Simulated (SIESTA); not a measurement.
Input of a SIESTA 5.4.2 run:

File ErSi.fdf:

```
SystemName                      ErSi
SystemLabel                     ErSi
NumberOfSpecies                 2
NumberOfAtoms                   4
%block ChemicalSpeciesLabel
  1  68 Er
  2  14 Si
%endblock ChemicalSpeciesLabel

LatticeConstant                 1.0 Ang
%block LatticeVectors
     2.0975000000    -5.1765000000     0.0000000000
     2.0975000000     5.1765000000     0.0000000000
     0.0000000000     0.0000000000     3.7790000000
%endblock LatticeVectors
AtomicCoordinatesFormat         Fractional
%block AtomicCoordinatesAndAtomicSpecies
     0.1420000000     0.8580000000     0.2500000000  1  Er
     0.8580000000     0.1420000000     0.7500000000  1  Er
     0.4130000000     0.5870000000     0.2500000000  2  Si
     0.5870000000     0.4130000000     0.7500000000  2  Si
%endblock AtomicCoordinatesAndAtomicSpecies

%block kgrid.MonkhorstPack
    7   0   0  0.0
    0   7   0  0.0
    0   0   7  0.0
%endblock kgrid.MonkhorstPack
XC.Functional                   GGA
XC.Authors                      PBEsol
PAO.BasisSize                   DZP
PAO.EnergyShift                 0.003 Ry
Mesh.Cutoff                     800 Ry
Spin                            polarized
%block DM.InitSpin
    1   3.000
    2   3.000
    3   0.000
    4   0.000
%endblock DM.InitSpin
OccupationFunction              FD
ElectronicTemperature           0.05 eV
MaxSCFIterations                200
SCF.MustConverge                false
SCF.Mixer.Method                Pulay
SCF.Mixer.Weight                0.1
SCF.Mixer.History               10
SCF.DM.Tolerance                5.0e-05
SCF.H.Tolerance                 1.0e-03 eV
WriteForces                     true
Charge.Mulliken                 end
Charge.Hirshfeld                end
Charge.Voronoi                  end
SaveRho                         true
SaveElectrostaticPotential      true
%block SyntheticAtoms
  1
  6 6 5 5
  2.0 0.0 1.0 0.0
%endblock SyntheticAtoms
%block PAO.Basis
  Er 5
  n=5 0 2
    3.497 0.000
  n=6 0 2
    8.378 0.000
  n=5 1 2
    4.240 0.000
  n=6 1 1
    8.378
  n=5 2 2
    8.686 0.000
%endblock PAO.Basis
```

Potentials or basis: PseudoDojo 0.4 standard with PseudoDojo 3+ lanthanides (4f in the core) (PBE and PBEsol files), DZP (energy shift 0.003 Ry; two zetas on semicore shells).

Command:

```sh
$ siesta < ErSi.fdf > ErSi.out 2>&1
```

**Question.** What does it give for the pressure?

**Answer.** -0.7 GPa.

**Question.** Estimate the Hirshfeld charges.

**Answer.** Er +0.23; Si -0.23 e.

Stress tensor (GPa, compression positive):
```
-0.89  0.00  0.00
 0.00 -1.02  0.00
 0.00  0.00 -0.20
```

Caveat: the magnetic or orbital state may not be the lowest; the potentials were made for another functional, which shifts forces and pressure; short orbitals over semicore shells can move pressures by several GPa; the basis of atomic orbitals isn't converged, which shifts pressures, moduli and gaps. The state reached can hang on the start; a lower one may exist.

The PBEsol single point behind this (4 atoms in its input) took 8.2 min (wall time) on one thread of Intel Xeon 6975P-C (Granite Rapids). The host was shared, so the time is rough.
